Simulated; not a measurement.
**⁵⁷Fe Mössbauer parameters in Fe2Cu2Ge4O13**

Cell: a computed structure from the Materials Project (it need not be an observed phase), atoms as given.

```cif
data_Fe2Cu2Ge4O13
_symmetry_space_group_name_H-M 'P2_1/m'
_symmetry_Int_Tables_number 11
_cell_length_a 4.9675
_cell_length_b 8.7095
_cell_length_c 12.1984
_cell_angle_alpha 90.000
_cell_angle_beta 96.121
_cell_angle_gamma 90.000
loop_
_atom_site_label
_atom_site_type_symbol
_atom_site_symmetry_multiplicity
_atom_site_Wyckoff_symbol
_atom_site_fract_x
_atom_site_fract_y
_atom_site_fract_z
Fe Fe 4 f 0.9549 0.0637 0.6233
Cu Cu 4 f 0.9578 0.9979 0.8737
Ge9 Ge 2 e 0.6074 0.7500 0.5122
Ge11 Ge 2 e 0.3930 0.7500 0.9944
Ge13 Ge 2 e 0.3281 0.7500 0.7458
Ge15 Ge 2 e 0.4858 0.7500 0.2405
O17 O 4 f 0.7994 0.4199 0.0031
O21 O 2 e 0.2814 0.7500 0.4360
O23 O 4 f 0.8696 0.4202 0.2593
O27 O 4 f 0.2066 0.4237 0.4959
O31 O 2 e 0.5524 0.7500 0.8717
O33 O 2 e 0.2112 0.2500 0.6684
O35 O 2 e 0.4315 0.2500 0.3461
O37 O 2 e 0.3670 0.2500 0.8877
O39 O 4 f 0.7202 0.0843 0.7512
```

One atom of each set is listed.

Computed with an electronic-structure code: DFT, PBE, plane waves and PAW, scalar-relativistic, collinear spin, 420 eV cutoff, Γ-centred 7×4×3 k-points, Fermi–Dirac smearing 0.05 eV. Start moments as typed (μB): 5 on each Fe, 1 on each Cu, none on the rest. The program fits them to the shells of the files, so those used differ somewhat.

Isomer shifts (against α-Fe) follow from the electron density at the nucleus, δ = α(ρ − ρ₀), with α = -0.366 mm s⁻¹ a₀³ and ρ₀ = 14904.00 a₀⁻³ from a line fitted to 10 measured compounds at this level of theory (rms miss 0.11 mm/s). ΔE_Q = ½eQV_zz(1 + η²/3)^½ with Q = 0.160 b for the 14.4 keV state. B_c is the Fermi-contact field along the atom's own moment; orbital and dipolar fields are not included.

Question: Where do the absorption lines lie when the magnetic splitting is averaged out (above the ordering temperature, with the gradients of this state)?

Answer: Fe (4 atoms a cell): δ = 0.63, |ΔE_Q| = 0.49 mm/s, a doublet at 0.39 and 0.88 mm/s.

Question: And the six lines of Fe from the contact field alone, leaving the quadrupole term aside?

Answer: With |B_c| = 31.2 T and nuclear moments 0.090604 and -0.15532 μN the lines lie at -4.39, -2.27, -0.16, 1.43, 3.54, 5.66 mm/s, in the ratio 3:2:1:1:2:3 for a powder. High-spin Fe(III) in oxides shows about 50 T, so a measured sextet would be far wider.

The largest force is 0.5 eV/Å, so the atoms aren't at the calculated equilibrium and relaxing them would move these values. The moments were started parallel, and the run ended with some of them reversed. Runs of this kind can end above the lowest electronic state. The program didn't check the stability of this electronic state in full, so a lower one may lie near. With these PAW files V_zz is typically within 2 to 3 % of all-electron values, but misses above 10 % occur on Fe. With a gap of 0.4 eV on this mesh, the gradients can still move by some per cent as the k-mesh gets denser. The magnetic order is the one that the run reached from its start moments, not necessarily the measured one; the program found signs of a lower order. Semilocal functionals underestimate the core's spin polarisation, so contact fields of ionic iron come out too small in magnitude.

A run of the calculation behind this (42 atoms in its input) took 6.4 min on 4 threads of Intel Xeon 6975P-C (Granite Rapids), with a peak memory of 7.1 GiB. Launch command: `dft run input.yaml --threads 4 --pin off --max-ram 10240MiB --backend cpu --events-out ev --progress --plain --runs-dir out`. The host was shared, so the time is rough. The program was a development build.
